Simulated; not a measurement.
# Band structure of SnSb

```xyz
2
Lattice="0.0000 3.0650 3.0650 3.0650 0.0000 3.0650 3.0650 3.0650 0.0000" Properties=species:S:1:pos:R:3 pbc="T T T"
Sn    0.0000    0.0000    0.0000
Sb    3.0650    3.0650    3.0650
```

Atom numbers follow the list: Sn1, Sb2.

The cell is COD entry 9008724, as deposited and not checked against the literature; nothing was relaxed.

No spin–orbit coupling, which matters for the heavy atoms here.

Theory: DFT, LDA, all-electron LAPW, scalar-relativistic.

Sampling and basis: a Γ-centred 9×9×9 k mesh, Fermi–Dirac smearing of 0.03 eV, basis error target 1 meV/atom, no spin polarisation.

Points in fractions of the reciprocal vectors of this cell: Γ (0, 0, 0), X (0.5, 0, 0.5), U (0.625, 0.25, 0.625), K (0.375, 0.375, 0.75), L (0.5, 0.5, 0.5), W (0.5, 0.25, 0.75). The path joins them by straight lines in the order Γ–X–U–K–Γ–L–W–X; legs that retrace an earlier one aren't tabulated. Energies are in eV from the Fermi level.

**Question.** Metal or insulator at this level of theory?

**Answer.** No gap opens: metallic or semimetallic.

**Question.** Tabulate bands 19 to 25, counted from the lowest band of the run, along the path.

**Answer.** 
```json
{"k (1/Å)": "0.00", "point": "Γ", "band 19": "-11.73", "band 20": "-2.57", "band 21": "-0.75", "band 22": "-0.75", "band 23": "-0.75", "band 24": "4.55", "band 25": "4.55"}
{"k (1/Å)": "0.15", "point": "", "band 19": "-11.65", "band 20": "-3.10", "band 21": "-0.91", "band 22": "-0.91", "band 23": "-0.04", "band 24": "3.53", "band 25": "4.60"}
{"k (1/Å)": "0.29", "point": "", "band 19": "-11.42", "band 20": "-3.91", "band 21": "-1.29", "band 22": "-1.29", "band 23": "1.12", "band 24": "1.95", "band 25": "4.41"}
{"k (1/Å)": "0.44", "point": "", "band 19": "-11.05", "band 20": "-4.61", "band 21": "-1.76", "band 22": "-1.76", "band 23": "-0.20", "band 24": "3.06", "band 25": "3.79"}
{"k (1/Å)": "0.59", "point": "", "band 19": "-10.55", "band 20": "-5.15", "band 21": "-2.19", "band 22": "-2.19", "band 23": "-1.89", "band 24": "3.30", "band 25": "4.82"}
{"k (1/Å)": "0.73", "point": "", "band 19": "-9.97", "band 20": "-5.51", "band 21": "-3.37", "band 22": "-2.54", "band 23": "-2.54", "band 24": "2.94", "band 25": "6.15"}
{"k (1/Å)": "0.88", "point": "", "band 19": "-9.43", "band 20": "-5.66", "band 21": "-4.53", "band 22": "-2.76", "band 23": "-2.76", "band 24": "2.72", "band 25": "6.59"}
{"k (1/Å)": "1.02", "point": "X", "band 19": "-9.18", "band 20": "-5.61", "band 21": "-5.07", "band 22": "-2.84", "band 23": "-2.84", "band 24": "2.65", "band 25": "6.76"}
{"k (1/Å)": "1.08", "point": "", "band 19": "-9.17", "band 20": "-5.67", "band 21": "-5.06", "band 22": "-2.82", "band 23": "-2.80", "band 24": "2.69", "band 25": "6.68"}
{"k (1/Å)": "1.13", "point": "", "band 19": "-9.15", "band 20": "-5.81", "band 21": "-5.03", "band 22": "-2.79", "band 23": "-2.68", "band 24": "2.82", "band 25": "6.47"}
{"k (1/Å)": "1.18", "point": "", "band 19": "-9.12", "band 20": "-6.02", "band 21": "-4.99", "band 22": "-2.73", "band 23": "-2.52", "band 24": "3.02", "band 25": "6.15"}
{"k (1/Å)": "1.23", "point": "", "band 19": "-9.08", "band 20": "-6.27", "band 21": "-4.92", "band 22": "-2.64", "band 23": "-2.32", "band 24": "3.31", "band 25": "5.78"}
{"k (1/Å)": "1.28", "point": "", "band 19": "-9.04", "band 20": "-6.53", "band 21": "-4.83", "band 22": "-2.53", "band 23": "-2.11", "band 24": "3.66", "band 25": "5.37"}
{"k (1/Å)": "1.34", "point": "", "band 19": "-9.00", "band 20": "-6.80", "band 21": "-4.73", "band 22": "-2.40", "band 23": "-1.89", "band 24": "4.06", "band 25": "4.95"}
{"k (1/Å)": "1.39", "point": "U", "band 19": "-8.97", "band 20": "-7.03", "band 21": "-4.61", "band 22": "-2.25", "band 23": "-1.66", "band 24": "4.48", "band 25": "4.53"}
{"k (1/Å)": "1.48", "point": "", "band 19": "-8.96", "band 20": "-7.13", "band 21": "-4.49", "band 22": "-2.58", "band 23": "-1.07", "band 24": "3.77", "band 25": "4.82"}
{"k (1/Å)": "1.57", "point": "", "band 19": "-8.96", "band 20": "-7.21", "band 21": "-4.27", "band 22": "-3.08", "band 23": "-0.22", "band 24": "2.81", "band 25": "5.24"}
{"k (1/Å)": "1.66", "point": "", "band 19": "-8.96", "band 20": "-7.24", "band 21": "-3.95", "band 22": "-3.54", "band 23": "0.65", "band 24": "1.88", "band 25": "5.74"}
{"k (1/Å)": "1.75", "point": "", "band 19": "-8.96", "band 20": "-7.24", "band 21": "-3.95", "band 22": "-3.54", "band 23": "0.65", "band 24": "1.88", "band 25": "5.74"}
{"k (1/Å)": "1.84", "point": "", "band 19": "-8.96", "band 20": "-7.21", "band 21": "-4.27", "band 22": "-3.08", "band 23": "-0.22", "band 24": "2.81", "band 25": "5.24"}
{"k (1/Å)": "1.93", "point": "", "band 19": "-8.96", "band 20": "-7.13", "band 21": "-4.49", "band 22": "-2.58", "band 23": "-1.07", "band 24": "3.77", "band 25": "4.82"}
{"k (1/Å)": "2.02", "point": "K", "band 19": "-8.97", "band 20": "-7.03", "band 21": "-4.61", "band 22": "-2.25", "band 23": "-1.66", "band 24": "4.48", "band 25": "4.53"}
{"k (1/Å)": "2.17", "point": "", "band 19": "-9.14", "band 20": "-7.35", "band 21": "-4.14", "band 22": "-1.65", "band 23": "-0.95", "band 24": "3.30", "band 25": "4.10"}
{"k (1/Å)": "2.33", "point": "", "band 19": "-9.74", "band 20": "-6.99", "band 21": "-3.54", "band 22": "-0.88", "band 23": "-0.15", "band 24": "2.21", "band 25": "3.18"}
{"k (1/Å)": "2.48", "point": "", "band 19": "-10.40", "band 20": "-6.26", "band 21": "-2.84", "band 22": "-0.07", "band 23": "0.75", "band 24": "1.42", "band 25": "2.31"}
{"k (1/Å)": "2.64", "point": "", "band 19": "-10.97", "band 20": "-5.33", "band 21": "-2.10", "band 22": "0.08", "band 23": "1.44", "band 24": "1.64", "band 25": "1.84"}
{"k (1/Å)": "2.79", "point": "", "band 19": "-11.39", "band 20": "-4.27", "band 21": "-1.42", "band 22": "-0.34", "band 23": "0.65", "band 24": "2.73", "band 25": "2.92"}
{"k (1/Å)": "2.95", "point": "", "band 19": "-11.64", "band 20": "-3.19", "band 21": "-0.93", "band 22": "-0.65", "band 23": "-0.21", "band 24": "3.91", "band 25": "4.00"}
{"k (1/Å)": "3.10", "point": "Γ", "band 19": "-11.73", "band 20": "-2.57", "band 21": "-0.75", "band 22": "-0.75", "band 23": "-0.75", "band 24": "4.55", "band 25": "4.55"}
{"k (1/Å)": "3.23", "point": "", "band 19": "-11.67", "band 20": "-3.03", "band 21": "-0.75", "band 22": "-0.75", "band 23": "-0.42", "band 24": "4.25", "band 25": "4.25"}
{"k (1/Å)": "3.36", "point": "", "band 19": "-11.50", "band 20": "-3.94", "band 21": "-0.72", "band 22": "-0.72", "band 23": "0.12", "band 24": "3.60", "band 25": "3.60"}
{"k (1/Å)": "3.48", "point": "", "band 19": "-11.22", "band 20": "-4.94", "band 21": "-0.66", "band 22": "-0.66", "band 23": "0.53", "band 24": "2.87", "band 25": "2.87"}
{"k (1/Å)": "3.61", "point": "", "band 19": "-10.83", "band 20": "-5.95", "band 21": "-0.55", "band 22": "-0.55", "band 23": "0.79", "band 24": "2.19", "band 25": "2.19"}
{"k (1/Å)": "3.74", "point": "", "band 19": "-10.35", "band 20": "-6.89", "band 21": "-0.40", "band 22": "-0.40", "band 23": "0.96", "band 24": "1.59", "band 25": "1.59"}
{"k (1/Å)": "3.86", "point": "", "band 19": "-9.84", "band 20": "-7.68", "band 21": "-0.22", "band 22": "-0.22", "band 23": "1.13", "band 24": "1.14", "band 25": "1.14"}
{"k (1/Å)": "3.99", "point": "L", "band 19": "-9.55", "band 20": "-8.07", "band 21": "-0.12", "band 22": "-0.12", "band 23": "0.95", "band 24": "0.95", "band 25": "1.24"}
{"k (1/Å)": "4.09", "point": "", "band 19": "-9.52", "band 20": "-8.04", "band 21": "-0.72", "band 22": "-0.48", "band 23": "0.64", "band 24": "1.06", "band 25": "1.83"}
{"k (1/Å)": "4.20", "point": "", "band 19": "-9.44", "band 20": "-7.93", "band 21": "-1.60", "band 22": "-1.29", "band 23": "0.58", "band 24": "1.15", "band 25": "2.92"}
{"k (1/Å)": "4.30", "point": "", "band 19": "-9.31", "band 20": "-7.77", "band 21": "-2.43", "band 22": "-2.14", "band 23": "0.65", "band 24": "1.28", "band 25": "4.09"}
{"k (1/Å)": "4.40", "point": "", "band 19": "-9.16", "band 20": "-7.55", "band 21": "-3.14", "band 22": "-2.92", "band 23": "0.76", "band 24": "1.43", "band 25": "5.22"}
{"k (1/Å)": "4.51", "point": "", "band 19": "-9.00", "band 20": "-7.31", "band 21": "-3.70", "band 22": "-3.57", "band 23": "0.87", "band 24": "1.59", "band 25": "5.95"}
{"k (1/Å)": "4.61", "point": "", "band 19": "-8.88", "band 20": "-7.10", "band 21": "-4.06", "band 22": "-4.02", "band 23": "0.96", "band 24": "1.71", "band 25": "5.86"}
{"k (1/Å)": "4.71", "point": "W", "band 19": "-8.83", "band 20": "-7.01", "band 21": "-4.19", "band 22": "-4.19", "band 23": "0.99", "band 24": "1.76", "band 25": "5.77"}
{"k (1/Å)": "4.79", "point": "", "band 19": "-8.86", "band 20": "-6.96", "band 21": "-4.41", "band 22": "-3.95", "band 23": "0.44", "band 24": "2.35", "band 25": "5.07"}
{"k (1/Å)": "4.86", "point": "", "band 19": "-8.92", "band 20": "-6.79", "band 21": "-4.61", "band 22": "-3.70", "band 23": "-0.33", "band 24": "3.22", "band 25": "4.42"}
{"k (1/Å)": "4.93", "point": "", "band 19": "-8.99", "band 20": "-6.55", "band 21": "-4.77", "band 22": "-3.45", "band 23": "-1.06", "band 24": "3.84", "band 25": "4.13"}
{"k (1/Å)": "5.01", "point": "", "band 19": "-9.07", "band 20": "-6.25", "band 21": "-4.90", "band 22": "-3.21", "band 23": "-1.72", "band 24": "3.35", "band 25": "5.03"}
{"k (1/Å)": "5.08", "point": "", "band 19": "-9.13", "band 20": "-5.96", "band 21": "-5.00", "band 22": "-3.02", "band 23": "-2.29", "band 24": "2.98", "band 25": "5.86"}
{"k (1/Å)": "5.15", "point": "", "band 19": "-9.17", "band 20": "-5.71", "band 21": "-5.05", "band 22": "-2.88", "band 23": "-2.69", "band 24": "2.74", "band 25": "6.50"}
{"k (1/Å)": "5.23", "point": "X", "band 19": "-9.18", "band 20": "-5.61", "band 21": "-5.07", "band 22": "-2.84", "band 23": "-2.84", "band 24": "2.65", "band 25": "6.76"}
```

Timing: the run behind this (2 atoms in its input) needed 14 s on one thread of Intel Xeon Platinum 8488C (Sapphire Rapids), with a peak memory of 0.36 GiB. The command was `dft run input.yaml --threads 1 --pin off --max-ram 3072MiB --backend cpu --events-out ev --progress --plain --runs-dir out`. The host was shared with other jobs. The program was a development build.
